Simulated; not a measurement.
**PtRh: enthalpy under pressure, worked through**

Method: DFT PBEsol, scalar-relativistic, plane waves, PAW. (420 eV cutoff, 18×18×18 k-mesh, Gaussian smearing of 0.10 eV, no spin polarisation)

The relaxed crystal:

```
Rh Pt
1.0
     1.36321    0.78705    4.43414
    -1.36321    0.78705    4.43414
     0.00000   -1.57410    4.43414
Rh Pt
1 1
Direct
  0.50000 0.50000 0.50000
  0.00000 0.00000 0.00000
```

Cell and atoms were relaxed at each target pressure within the start's symmetry (R-3m), at zero temperature; other phases can be more stable under pressure. H = E + PV with P the target; E is the free energy at the smearing used, whose derivative the pressure is, per atom and counted from zero pressure.

Spin–orbit coupling is left out, which can shift energies with elements as heavy as these.

```csv
P (GPa),V (Å³/atom),E − E0 (meV),H − H0 (meV)
0,14.272,0.0,0.0
3,14.131,1.3,265.9
8,13.911,8.8,703.4
15,13.635,28.5,1305.0
30,13.137,97.6,2557.4
60,12.379,306.4,4942.3
```

Task: Thermodynamics gives dH/dP = V along a relaxed path. Integrate V over P by the trapezoid rule and compare with the computed enthalpies.

Result: With 1 eV/Å³ = 160.22 GPa, each step adds the mean volume times ΔP / 160.22:
| P (GPa) | ∫V dP (meV) | H − H0 (meV) | difference (meV) |
| --- | --- | --- | --- |
| 3 | 265.9 | 265.9 | 0.0 |
| 8 | 703.5 | 703.4 | 0.1 |
| 15 | 1305.2 | 1305.0 | 0.2 |
| 30 | 2558.5 | 2557.4 | 1.1 |
| 60 | 4947.3 | 4942.3 | 5.1 |

V(P) curves upward, so the trapezoid rule runs high; integrating a smooth curve through the same points puts that excess at about 4.8 meV at 60 GPa, against the 5.1 meV found.

Task: At 60 GPa, how much of the enthalpy change is stored energy and how much is the PV term?

Result: E rises by 306 meV/atom and PV is 60 × 12.379 / 160.22 = 4636 meV/atom, so PV makes 94 % of ΔH. So between rival structures at high pressure a small difference in volume can outweigh the difference in energy: 1 % of this volume is worth 46.4 meV/atom at this pressure.

Task: What bulk modulus do the lowest pressures give?

Result: From the pressures that the runs reached, -2.99 GPa (14.424 Å³) and 2.99 GPa (14.131 Å³), B = −ΔP/Δln V = 5.98 / 0.0205 = 291 GPa, a mean over that range.

Cost: 7 of the runs behind this (inputs of 2 atoms) took 58 to 92 s of wall time each (median 60 s), on one thread (processor not recorded). Of these: PBEsol cell relaxation, 92 s. The program was a development build.
